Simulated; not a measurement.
**What DFT gives for CuHgSeBr**

```xyz
16
Lattice="10.1960 0.0000 0.0000 0.0000 4.3099 0.0000 0.0000 0.0000 9.2515" Properties=species:S:1:pos:R:3 pbc="T T T"
Br    2.5490    0.0000    4.2770
Br    7.6470    0.0000    4.9745
Cu    0.9431    0.0000    2.0011
Cu    4.1549    0.0000    2.0011
Cu    6.0412    0.0000    7.2504
Cu    9.2529    0.0000    7.2504
Br    2.5490    0.0000    0.1739
Br    7.6470    0.0000    9.0776
Se    0.0795    2.1550    7.0857
Se    5.0185    2.1550    7.0857
Se    5.1776    2.1550    2.1658
Se   10.1165    2.1550    2.1658
Hg    2.5490    2.1550    7.2362
Hg    7.6470    2.1550    2.0153
Hg    0.0000    2.1550    4.6258
Hg    5.0980    2.1550    4.6258
```

Method: PBE, no spin polarisation; PAW, plane waves to 420 eV, 3×6×3 Γ-centred mesh, fermi-dirac occupations (width 0.1 eV), atoms fixed.

Problem. Which orbitals make up the band edges?

Solution. Within 0.7 eV of the edges, the states project mainly on Cu d (63 %), Br p (18 %) and Se p (14 %) below the gap and on Se p (27 %), Hg s (24 %) and Cu s (16 %) above it.

Problem. Where is the largest force?

Solution. The largest is on Se12 (and as large on other atoms): 0.79 eV/Å, components (0.65, 0.00, -0.44). It makes 67° with the line to a nearest neighbour, Cu3 at 2.39 Å.

Problem. What do density and ELF say about some of the short contacts?

Solution. Cu–Se at 2.39 Å: least valence density 0.46 e/Å³ and ELF 0.25 there. Cu–Br at 2.43 Å: least valence density 0.41 e/Å³ and ELF 0.21 there. Se–Hg at 2.46 Å: least valence density 0.61 e/Å³ and ELF 0.54 there. Both are smooth PAW fields, read partly inside the augmentation spheres.

Problem. What does the stress say?

Solution. The pressure is 3.0 GPa (compression positive), so with the atoms held at these fractions the cell would first expand. The principal stresses 1.7, 3.7, 3.8 GPa differ, so its shape would change too.

Problem. What is the formation energy?

Solution. -0.26 eV an atom against the elements' usual phases (free molecules for gases, crystals otherwise, with no correction for O₂ or N₂), so it is bound against them; other compounds may still compete. Relaxing would lower it.

Problem. How is the charge shared?

Solution. Bader charges in e: Cu +0.43, Hg +0.41, Se -0.30, Br -0.58 to -0.50. In the mean Cu gives up most and Br takes most.

Problem. Is there a gap, and of what kind?

Solution. The gap on the k mesh is 0.82 eV; the mesh may miss the band edges, so the true gap of this level can be smaller.

Origin: a database entry at a rescaled volume. Caveats: an odd or shifted mesh can miss the band edges, so this level's true gap may be smaller; no spin-orbit coupling, which can shift this gap by tenths of an eV.

The run behind this (16 atoms in its input) took 3.6 min on one thread (processor not recorded). The program was a development build.
